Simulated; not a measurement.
# Equation of state of YAs from a dense series

```xyz
2
Lattice="0.0000 2.8930 2.8930 2.8930 0.0000 2.8930 2.8930 2.8930 0.0000" Properties=species:S:1:pos:R:3 pbc="T T T"
Y     0.0000    0.0000    0.0000
As    2.8930    2.8930    2.8930
```

Atom numbers follow the list: Y1, As2.

The cell is COD entry 9008767, as deposited and not checked against the literature; nothing was relaxed.

Computed with DFT, PBEsol, all-electron LAPW, scalar-relativistic.

Sampling and basis: a Γ-centred 12×12×12 k mesh, Fermi–Dirac smearing of 0.05 eV, basis error target 0.25 meV/atom, no spin polarisation.

The cell is scaled evenly. Fractional coordinates are held (clamped ions).

```
V (Å³/atom)  P (GPa)
     22.760     3.79
     23.244     1.82
     23.729     0.04
     23.971    -0.78
     24.213    -1.56
     24.455    -2.30
     24.697    -3.01
     25.666    -5.50
```

Q: Fit a third-order Birch–Murnaghan curve to the pressures.

A: P = (3B0/2)(y^(7/2) − y^(5/2))[1 + (3/4)(B0′ − 4)(y − 1)] with y = (V0/V)^(2/3) fits within 0.01 GPa for V0 = 23.741 Å³/atom, B0 = 82.5 GPa and B0′ = 4.02.

Q: Predict the pressure at the withheld volume, 25.181 Å³/atom.

A: There y = 0.9615, so the fit gives -4.32 GPa; the run gave -4.32 GPa.

Time and hardware: 9 timed runs behind this (inputs of 2 atoms) took 12 to 41 s of wall time each (median 27 s), on one thread of Arm Neoverse V1 or Intel Xeon 6975P-C (Granite Rapids). Launch command: `dft run input.yaml --threads 1 --pin off --max-ram 3072MiB --backend cpu --events-out ev --progress --plain --runs-dir out`. The hosts were shared, and the program was a development build.
